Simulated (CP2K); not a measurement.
Write the native input for CP2K 2026.2 that does the following.

| Quantity | Value |
| --- | --- |
| Task | band structure |
| Functional | PBEsol |
| Potentials or basis | POTENTIAL_UZH Sb GTH-PBE-q5, As GTH-PBE-q5; TZVP-MOLOPT-PBE-GTH basis |
| Density cutoff | 6123 eV |
| k mesh | 8 × 8 × 8 |
| Occupations | fermi-dirac, width 0.01 eV |
| Spin | no spin polarisation |
| SCF solver | diagonalisation with k points |
| Quickstep method | GPW |
| EPS_DEFAULT | 1.0E-10 |
| EPS_SCF | 1.0E-6 |
| MAX_SCF | 100 |
| SCF_GUESS | ATOMIC |
| k points reduced by the point group | yes |
| Mesh centred on Gamma | yes |
| CHOLESKY | OFF |
| EPS_EIGVAL | 1.0E-7 |
| MIXING METHOD | BROYDEN_MIXING |
| MIXING ALPHA | 0.4 |
| NBUFFER | 8 |
| NGRIDS | 5 |
| Basis sets | Sb TZVP-MOLOPT-PBE-GTH-q5, As TZVP-MOLOPT-PBE-GTH-q5 |
| Potentials | Sb GTH-PBE-q5 of POTENTIAL_UZH, As GTH-PBE-q5 of POTENTIAL_UZH |
| ADDED_MOS | [10] |
| Points a segment of the path (NPOINTS) | 6 |
| Bands added on the path | 2 |
| REL_CUTOFF (Ry) | 60 Ry |
| MIXING BETA (1/bohr) | 1.5 1/bohr |
| CUTOFF of the grids | 450 Ry |

The system is SbAs.

```
Sb As
1.0
     4.39571    0.00000    0.00000
     2.51574    3.60463    0.00000
     2.51574    1.31207    3.35736
Sb As
1 1
Direct
  0.77090 0.77090 0.77090
  0.22910 0.22910 0.22910
```

The cell is a database's computed one.

These files were run (other wordings do the same):

sbas_bands.inp

```
&GLOBAL
  PROJECT sbas_bands
  RUN_TYPE ENERGY_FORCE
  PRINT_LEVEL LOW
&END GLOBAL
&FORCE_EVAL
  METHOD QS
  STRESS_TENSOR ANALYTICAL
  &DFT
    BASIS_SET_FILE_NAME BASIS_MOLOPT_UZH
    POTENTIAL_FILE_NAME POTENTIAL_UZH
    &MGRID
      CUTOFF 450
      REL_CUTOFF 60
      NGRIDS 5
    &END MGRID
    &QS
      METHOD GPW
      EPS_DEFAULT 1.0E-10
    &END QS
    &KPOINTS
      SCHEME MONKHORST-PACK 8 8 8
      GAMMA_CENTERED T
      SYMMETRY T
      SYMMETRY_BACKEND SPGLIB
    &END KPOINTS
    &SCF
      SCF_GUESS ATOMIC
      EPS_SCF 1.0E-6
      MAX_SCF 100
      ADDED_MOS 10
      CHOLESKY OFF
      EPS_EIGVAL 1.0E-7
      &DIAGONALIZATION ON
        ALGORITHM STANDARD
      &END DIAGONALIZATION
      &MIXING ON
        METHOD BROYDEN_MIXING
        ALPHA 0.4
        BETA 1.5
        NBUFFER 8
      &END MIXING
      &SMEAR ON
        METHOD FERMI_DIRAC
        ELECTRONIC_TEMPERATURE 116.05
      &END SMEAR
    &END SCF
    &XC
      &XC_FUNCTIONAL
        &GGA_X_PBE_SOL
        &END GGA_X_PBE_SOL
        &GGA_C_PBE_SOL
        &END GGA_C_PBE_SOL
      &END XC_FUNCTIONAL
    &END XC
    &PRINT
      &KPOINTS ON
      &END KPOINTS
      &MULLIKEN ON
      &END MULLIKEN
      &MO ON
        ENERGIES T
        OCCUPATION_NUMBERS T
        &EACH
          QS_SCF 0
        &END EACH
        ADD_LAST NUMERIC
      &END MO
      &BAND_STRUCTURE
        FILE_NAME bands.bs
        ADDED_MOS 2
        &KPOINT_SET
          UNITS B_VECTOR
          NPOINTS 6
          SPECIAL_POINT GAMMA 0.00000000 0.00000000 0.00000000
          SPECIAL_POINT L 0.50000000 0.00000000 0.00000000
          SPECIAL_POINT B1 0.50000000 0.23314036 -0.23314036
        &END KPOINT_SET
        &KPOINT_SET
          UNITS B_VECTOR
          NPOINTS 6
          SPECIAL_POINT B 0.76685964 0.50000000 0.23314036
          SPECIAL_POINT Z 0.50000000 0.50000000 0.50000000
          SPECIAL_POINT GAMMA 0.00000000 0.00000000 0.00000000
          SPECIAL_POINT X 0.36657018 0.00000000 -0.36657018
        &END KPOINT_SET
        &KPOINT_SET
          UNITS B_VECTOR
          NPOINTS 6
          SPECIAL_POINT Q 0.63342982 0.36657018 0.00000000
          SPECIAL_POINT F 0.50000000 0.50000000 0.00000000
          SPECIAL_POINT P1 0.63342982 0.63342982 0.23314036
          SPECIAL_POINT Z 0.50000000 0.50000000 0.50000000
        &END KPOINT_SET
        &KPOINT_SET
          UNITS B_VECTOR
          NPOINTS 6
          SPECIAL_POINT L 0.50000000 0.00000000 0.00000000
          SPECIAL_POINT P 0.76685964 0.36657018 0.36657018
        &END KPOINT_SET
      &END BAND_STRUCTURE
    &END PRINT
  &END DFT
  &SUBSYS
    &CELL
      A 4.3957148216 0.0000000000 0.0000000000
      B 2.5157354011 3.6046337101 0.0000000000
      C 2.5157354011 1.3120697307 3.3573586651
      PERIODIC XYZ
    &END CELL
    &COORD
      SCALED
      Sb  0.7709015900 0.7709015900 0.7709015900
      As  0.2291004100 0.2291004100 0.2291004100
    &END COORD
    &KIND Sb
      BASIS_SET TZVP-MOLOPT-PBE-GTH-q5
      POTENTIAL GTH-PBE-q5
    &END KIND
    &KIND As
      BASIS_SET TZVP-MOLOPT-PBE-GTH-q5
      POTENTIAL GTH-PBE-q5
    &END KIND
    &PRINT
      &ATOMIC_COORDINATES ON
      &END ATOMIC_COORDINATES
      &CELL ON
      &END CELL
    &END PRINT
  &END SUBSYS
  &PRINT
    &FORCES ON
    &END FORCES
    &STRESS_TENSOR ON
    &END STRESS_TENSOR
  &END PRINT
&END FORCE_EVAL
```

Potentials or basis: POTENTIAL_UZH Sb GTH-PBE-q5, As GTH-PBE-q5; TZVP-MOLOPT-PBE-GTH basis.

Run with:

```bash
$ OMP_NUM_THREADS=2 cp2k.psmp -i sbas_bands.inp -o sbas_bands.out
```

Results of the run:

```
Pressure               : 0.6 GPa
Largest force          : 0.362 eV/Å
Band gap on the k mesh : none (metal or under the smearing width)
Mulliken charges       : Sb +0.16; As -0.16 e
```

Caveat: Mulliken charges move with the basis; the potentials were made for another functional, which shifts forces and pressure; spin-orbit coupling is left out, which moves the levels of the heavy elements; the basis of atomic orbitals isn't converged, which shifts pressures, moduli and gaps.

It took 23 s on 2 threads of Arm Neoverse N1 (shared host), peak memory 0.3 GiB.
